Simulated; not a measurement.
TiPd2:

```xyz
3
Lattice="-1.6374 1.6374 4.3882 1.6374 -1.6374 4.3882 1.6374 1.6374 -4.3882" Properties=species:S:1:pos:R:3 pbc="T T T"
Pd    0.0000    0.0000    3.0115
Pd    0.0000    0.0000    5.7650
Ti    0.0000    0.0000    0.0000
```

The cell comes from a database or a generator and needn't be the stable form of this composition.

Base run:

| Quantity | Value |
| --- | --- |
| Program | unnamed code |
| Functional | PBEsol |
| Potentials or basis | all-electron LAPW, inner shells corrected to Dirac's equation |
| Cutoff | 247 eV |
| Density cutoff | 989 eV |
| Basis error allowed | 0.002 eV/atom |
| k mesh | 11 × 11 × 11 |
| Occupations | fermi-dirac, width 0.05 eV |
| Spin | no spin polarisation |

Its results: pressure -8.3 GPa; largest force 0.078 eV/Å.

Question: The run is repeated on the same cell with these changes: functional from PBEsol to LDA; potentials or basis from all-electron LAPW, inner shells corrected to Dirac's equation to all-electron LAPW, scalar-relativistic. What comes out?

Answer: Pressure -13.2 GPa; largest force 0.146 eV/Å.

Not every run made on this cell is shown here.

Wall-clock times with 3 atoms in the input: LDA band structure, 31 s on 2 threads of Intel Xeon Platinum 8488C (Sapphire Rapids); PBEsol band structure, 1.9 min on 2 threads of Intel Xeon at 2.5 GHz (Skylake/Cascade Lake). Each time covers all that its run computed. The hosts were shared with other jobs. The program was a development build.
